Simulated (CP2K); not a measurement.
A run of CP2K 2026.2:

The input cssni3_bands.inp:

```
&GLOBAL
  PROJECT cssni3_bands
  RUN_TYPE ENERGY
  PRINT_LEVEL LOW
&END GLOBAL
&FORCE_EVAL
  METHOD QS
  &DFT
    BASIS_SET_FILE_NAME BASIS_MOLOPT_UZH
    POTENTIAL_FILE_NAME POTENTIAL_UZH
    &MGRID
      CUTOFF 675
      REL_CUTOFF 60
      NGRIDS 4
    &END MGRID
    &QS
      METHOD GPW
      EPS_DEFAULT 1.0E-9
    &END QS
    &KPOINTS
      SCHEME MONKHORST-PACK 5 5 5
      GAMMA_CENTERED T
      SYMMETRY T
      SYMMETRY_BACKEND SPGLIB
    &END KPOINTS
    &SCF
      SCF_GUESS ATOMIC
      EPS_SCF 1.0E-6
      MAX_SCF 100
      ADDED_MOS 16
      CHOLESKY OFF
      EPS_EIGVAL 1.0E-7
      &DIAGONALIZATION ON
        ALGORITHM STANDARD
      &END DIAGONALIZATION
      &MIXING ON
        METHOD BROYDEN_MIXING
        ALPHA 0.4
        BETA 1.5
        NBUFFER 8
      &END MIXING
      &SMEAR ON
        METHOD FERMI_DIRAC
        ELECTRONIC_TEMPERATURE 1160.45
      &END SMEAR
    &END SCF
    &XC
      &XC_FUNCTIONAL
        &MGGA_X_TB09
        &END MGGA_X_TB09
        &LDA_C_PW
        &END LDA_C_PW
      &END XC_FUNCTIONAL
    &END XC
    &PRINT
      &KPOINTS ON
      &END KPOINTS
      &MULLIKEN ON
      &END MULLIKEN
      &MO ON
        ENERGIES T
        OCCUPATION_NUMBERS T
        &EACH
          QS_SCF 0
        &END EACH
        ADD_LAST NUMERIC
      &END MO
      &BAND_STRUCTURE
        FILE_NAME bands.bs
        ADDED_MOS 6
        &KPOINT_SET
          UNITS B_VECTOR
          NPOINTS 10
          SPECIAL_POINT GAMMA 0.00000000 0.00000000 0.00000000
          SPECIAL_POINT X 0.00000000 0.50000000 0.00000000
          SPECIAL_POINT M 0.50000000 0.50000000 0.00000000
          SPECIAL_POINT GAMMA 0.00000000 0.00000000 0.00000000
          SPECIAL_POINT R 0.50000000 0.50000000 0.50000000
          SPECIAL_POINT X 0.00000000 0.50000000 0.00000000
        &END KPOINT_SET
        &KPOINT_SET
          UNITS B_VECTOR
          NPOINTS 10
          SPECIAL_POINT M 0.50000000 0.50000000 0.00000000
          SPECIAL_POINT R 0.50000000 0.50000000 0.50000000
        &END KPOINT_SET
      &END BAND_STRUCTURE
    &END PRINT
  &END DFT
  &SUBSYS
    &CELL
      ABC 6.2057000000 6.2057000000 6.2057000000
      ALPHA_BETA_GAMMA 90.0000000000 90.0000000000 90.0000000000
      PERIODIC XYZ
    &END CELL
    &COORD
      SCALED
      Cs  0.0000000000 0.0000000000 0.0000000000
      I   0.5000000000 0.5000000000 0.0000000000
      I   0.5000000000 0.0000000000 0.5000000000
      I   0.0000000000 0.5000000000 0.5000000000
      Sn  0.5000000000 0.5000000000 0.5000000000
    &END COORD
    &KIND Cs
      BASIS_SET TZVP-MOLOPT-PBE-GTH-q9
      POTENTIAL GTH-PBE-q9
    &END KIND
    &KIND I
      BASIS_SET TZVP-MOLOPT-PBE-GTH-q7
      POTENTIAL GTH-PBE-q7
    &END KIND
    &KIND Sn
      BASIS_SET TZVP-MOLOPT-PBE-GTH-q4
      POTENTIAL GTH-PBE-q4
    &END KIND
    &PRINT
      &ATOMIC_COORDINATES ON
      &END ATOMIC_COORDINATES
      &CELL ON
      &END CELL
    &END PRINT
  &END SUBSYS
  &PRINT
    &FORCES ON
    &END FORCES
  &END PRINT
&END FORCE_EVAL
```

Potentials or basis: POTENTIAL_UZH Cs GTH-PBE-q9, I GTH-PBE-q7, Sn GTH-PBE-q4; TZVP-MOLOPT-PBE-GTH basis.

Run with:

```console
$ OMP_NUM_THREADS=1 mpirun -n 4 cp2k.psmp -i cssni3_bands.inp -o cssni3_bands.out
```

Hardware: 4 MPI ranks on Arm Neoverse V2, with other jobs on the host.

**Question.** Estimate the wall time of this run.

**Answer.** It took 26 s on 4 MPI ranks on Arm Neoverse V2, on a shared host. Counts: scf iterations 27, k points 10, basis 86, bands 33, force evaluations 1.
